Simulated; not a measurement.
## Relaxation of Zn8Sn9O24

All numbers below come from DFT PBE, scalar-relativistic, plane waves, PAW. (420 eV cutoff, 2×2×2 k-mesh, shifted by half a step, Gaussian smearing of 0.01 eV, no spin polarisation)

What was changed: Sn interstitial, charge +0, atoms relaxed at the host's cell.

In a supercell of 41 atoms the defect feels its periodic images.

Spin polarisation was left out.

Command:

```bash
dft run input.yaml --threads 4 --pin off --max-ram 10240MiB --backend cpu --events-out ev --progress --plain --runs-dir out
```

Input:

```yaml
crystal:
  lattice:
    - [-5.342287552, -3.0843711562, 4.7366376254]
    - [5.342287552, -3.0843711562, 4.7366376254]
    - [0.0, 6.1687423125, 4.7366376254]
  atoms:
    - { symbol: Zn, position: [0.28339577, 0.28339577, 0.28339577] }
    - { symbol: Zn, position: [0.78339577, 0.78339577, 0.28339577] }
    - { symbol: Zn, position: [0.7888651803, 0.2824420029, 0.78744687] }
    - { symbol: Zn, position: [0.28339577, 0.78339577, 0.78339577] }
    - { symbol: Zn, position: [0.78339577, 0.78339577, 0.78339577] }
    - { symbol: Zn, position: [0.28339577, 0.28339577, 0.78339577] }
    - { symbol: Zn, position: [0.28339577, 0.78339577, 0.28339577] }
    - { symbol: Zn, position: [0.78339577, 0.28339577, 0.28339577] }
    - { symbol: Sn, position: [0.0018587125, 0.0018587125, 0.0018587125] }
    - { symbol: Sn, position: [0.5018587125, 0.5018587125, 0.0018587125] }
    - { symbol: Sn, position: [0.5018587125, 0.0018587125, 0.5018587125] }
    - { symbol: Sn, position: [0.0018587125, 0.5018587125, 0.5018587125] }
    - { symbol: Sn, position: [0.4982964659, 0.4989215936, 0.4984515549] }
    - { symbol: Sn, position: [0.0018587125, 0.0018587125, 0.5018587125] }
    - { symbol: Sn, position: [0.0018587125, 0.5018587125, 0.0018587125] }
    - { symbol: Sn, position: [0.5018587125, 0.0018587125, 0.0018587125] }
    - { symbol: O, position: [0.4100215265, 0.7499832165, 0.5533397744] }
    - { symbol: O, position: [0.9125140446, 0.2692721662, 0.5422386358] }
    - { symbol: O, position: [0.9100215265, 0.7499832165, 0.0533397744] }
    - { symbol: O, position: [0.4100215265, 0.2499832165, 0.0533397744] }
    - { symbol: O, position: [0.5516566737, 0.4090893485, 0.7529830311] }
    - { symbol: O, position: [0.0533397744, 0.9100215265, 0.7499832165] }
    - { symbol: O, position: [0.0533397744, 0.4100215265, 0.2499832165] }
    - { symbol: O, position: [0.5533397744, 0.9100215265, 0.2499832165] }
    - { symbol: O, position: [0.7395639411, 0.5503052266, 0.3955082241] }
    - { symbol: O, position: [0.2499832165, 0.0533397744, 0.4100215265] }
    - { symbol: O, position: [0.2499832165, 0.5533397744, 0.9100215265] }
    - { symbol: O, position: [0.7499832165, 0.0533397744, 0.9100215265] }
    - { symbol: O, position: [0.557262626, 0.2440591713, 0.3941313597] }
    - { symbol: O, position: [0.0533397744, 0.7499832165, 0.4100215265] }
    - { symbol: O, position: [0.0533397744, 0.2499832165, 0.9100215265] }
    - { symbol: O, position: [0.5533397744, 0.7499832165, 0.9100215265] }
    - { symbol: O, position: [0.2499832165, 0.4100215265, 0.5533397744] }
    - { symbol: O, position: [0.7499832165, 0.9100215265, 0.5533397744] }
    - { symbol: O, position: [0.7499832165, 0.4100215265, 0.0533397744] }
    - { symbol: O, position: [0.2499832165, 0.9100215265, 0.0533397744] }
    - { symbol: O, position: [0.4100215265, 0.5533397744, 0.2499832165] }
    - { symbol: O, position: [0.9100215265, 0.0533397744, 0.2499832165] }
    - { symbol: O, position: [0.9100215265, 0.5533397744, 0.7499832165] }
    - { symbol: O, position: [0.4100215265, 0.0533397744, 0.7499832165] }
    - { symbol: Sn, position: [0.678581591, 0.3102815842, 0.5643275493] }
  host:
    lattice:
      - [2.671143776, 1.5421855781, 4.7366376254]
      - [-2.671143776, 1.5421855781, 4.7366376254]
      - [0.0, -3.0843711562, 4.7366376254]
    atoms:
      - { symbol: Zn, position: [0.28339577, 0.28339577, 0.28339577] }
      - { symbol: Zn, position: [0.78339577, 0.78339577, 0.78339577] }
      - { symbol: Sn, position: [0.0018587125, 0.0018587125, 0.0018587125] }
      - { symbol: Sn, position: [0.5018587125, 0.5018587125, 0.5018587125] }
      - { symbol: O, position: [0.8933014645, 0.2133780844, 0.6066649686] }
      - { symbol: O, position: [0.6066649686, 0.8933014645, 0.2133780844] }
      - { symbol: O, position: [0.2133780844, 0.6066649686, 0.8933014645] }
      - { symbol: O, position: [0.1066649686, 0.7133780844, 0.3933014645] }
      - { symbol: O, position: [0.7133780844, 0.3933014645, 0.1066649686] }
      - { symbol: O, position: [0.3933014645, 0.1066649686, 0.7133780844] }
basis:
  ecutwfc: 420
  xc_grid: 2
kpoints:
  mp_grid: { grid: [2, 2, 2], shift: [0.5, 0.5, 0.5] }
hamiltonian:
  xc: pbe
scf:
  occupations: { method: gaussian, width: 0.01 }
output:
  forces: true
  stress: false
  eigenvalues: true
  charged_corrections:
    defect_position: [0.6875, 0.33333333, 0.5625]
    epsilon: [[14.5475, 0.0, 0.0], [0.0, 14.5475, 0.0], [0.0, 0.0, 26.5534]]
  write_density: true
  write_potential: true
  elf: true
  volumetric_format: npy
relax:
  adjacent_minimum: "off"
  f_tol: 0.025
  max_steps: 45
```

F is the free energy.

At step 13 the energy rises: a step can overshoot before the optimiser corrects it.

Steps:

```tsv
step	F − F(1) (eV)	largest force component (eV/Å)
1	0.0000	23.723
2	-7.2451	6.612
3	-11.3715	2.485
4	-12.8921	0.893
5	-13.4580	0.651
6	-13.7588	0.423
7	-14.0024	0.582
8	-14.2003	0.515
9	-14.3277	0.714
10	-14.4552	0.318
11	-14.5450	0.528
12	-14.6617	0.274
13	-14.5443	0.893
14	-14.7013	0.181
15	-14.7123	0.028
16	-14.7128	0.012
```

Relaxed structure:

```cif
data_structure
_symmetry_space_group_name_H-M 'P 1'
_symmetry_Int_Tables_number 1
_cell_length_a 7.7775
_cell_length_b 7.7775
_cell_length_c 7.7775
_cell_angle_alpha 86.769
_cell_angle_beta 86.769
_cell_angle_gamma 86.769
_cell_volume 468.29
loop_
_atom_site_label
_atom_site_type_symbol
_atom_site_fract_x
_atom_site_fract_y
_atom_site_fract_z
_atom_site_occupancy
Zn1 Zn 0.27681 0.29009 0.27509 1
Zn2 Zn 0.78681 0.78219 0.27345 1
Zn3 Zn 0.84483 0.34835 0.84175 1
Zn4 Zn 0.27905 0.78060 0.78309 1
Zn5 Zn 0.77347 0.78091 0.78624 1
Zn6 Zn 0.27745 0.29324 0.76974 1
Zn7 Zn 0.26482 0.76845 0.26133 1
Zn8 Zn 0.79010 0.27701 0.27391 1
Sn1 Sn 0.00107 0.00652 0.99305 1
Sn2 Sn 0.50297 0.50008 0.99726 1
Sn3 Sn 0.47957 0.98291 0.47585 1
Sn4 Sn 0.99658 0.50440 0.49959 1
Sn5 Sn 0.48985 0.51457 0.48874 1
Sn6 Sn 0.01117 0.99594 0.48643 1
Sn7 Sn 0.02411 0.52749 0.02040 1
Sn8 Sn 0.49265 0.99338 0.00753 1
O1 O 0.38061 0.75111 0.54676 1
O2 O 0.92321 0.24662 0.50562 1
O3 O 0.91415 0.75834 0.05101 1
O4 O 0.42815 0.24552 0.06394 1
O5 O 0.50885 0.42667 0.73946 1
O6 O 0.06782 0.93175 0.73851 1
O7 O 0.05414 0.41720 0.25129 1
O8 O 0.55062 0.88407 0.24401 1
O9 O 0.74203 0.57109 0.42467 1
O10 O 0.24770 0.05388 0.37698 1
O11 O 0.25487 0.55797 0.91010 1
O12 O 0.74335 0.01218 0.91950 1
O13 O 0.56973 0.24297 0.42984 1
O14 O 0.04443 0.74919 0.39701 1
O15 O 0.07187 0.25796 0.92625 1
O16 O 0.54068 0.74718 0.89658 1
O17 O 0.24369 0.40355 0.53691 1
O18 O 0.73957 0.93702 0.56596 1
O19 O 0.75428 0.43348 0.06834 1
O20 O 0.24591 0.90401 0.04089 1
O21 O 0.40025 0.54791 0.24205 1
O22 O 0.90037 0.04422 0.24013 1
O23 O 0.92971 0.57518 0.75098 1
O24 O 0.43351 0.07298 0.73588 1
Sn9 Sn 0.68280 0.18642 0.67916 1
```

The run converged. It took 110 s on 4 threads of AMD EPYC 9R45 96-Core Processor (Zen 5), with other jobs on the host, peak memory 2.3 GiB.